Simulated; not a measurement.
# Al3Pd: the effect of functional

Al3Pd:

```
CELL_PARAMETERS angstrom
3.97305 0.00000 0.00000
0.00000 3.97305 0.00000
0.00000 0.00000 3.97305
ATOMIC_POSITIONS crystal
Pd 0.00000 0.00000 0.00000
Al 0.50000 0.50000 0.00000
Al 0.50000 0.00000 0.50000
Al 0.00000 0.50000 0.50000
```

The cell comes from a database or a generator and needn't be the stable form of this composition.

The cell isn't the ideal one: volume scaled by 1.02.

Alike in all runs:

* Program: an electronic-structure code
* Task: single point
* Potentials or basis: built-in PAW
* k mesh: 7 × 7 × 7
* Occupations: fermi-dirac, width 0.05 eV
* Spin: no spin polarisation

```csv
functional,cutoff,pressure (GPa)
LDA,420 eV (not typed: the program's choice for these potentials),?
r2SCAN,500 eV (not typed: the program's choice for these potentials),-4.0
PBE,420 eV (not typed: the program's choice for these potentials),-0.8
```

What does the run with functional LDA give?

Pressure -6.7 GPa.

Caveats: the PAW data sets come from PBE, with cores solved anew for the run's functional, which leaves a small shift of forces and pressure (some runs).

Wall times with 4 atoms in the input: LDA single point, 0.98 s; PBE single point, 1 s; r2SCAN single point, 2.9 s. They ran on 2 threads of Arm Neoverse V1. This isn't a like-for-like benchmark. The hosts were shared with other jobs. The program was a development build.
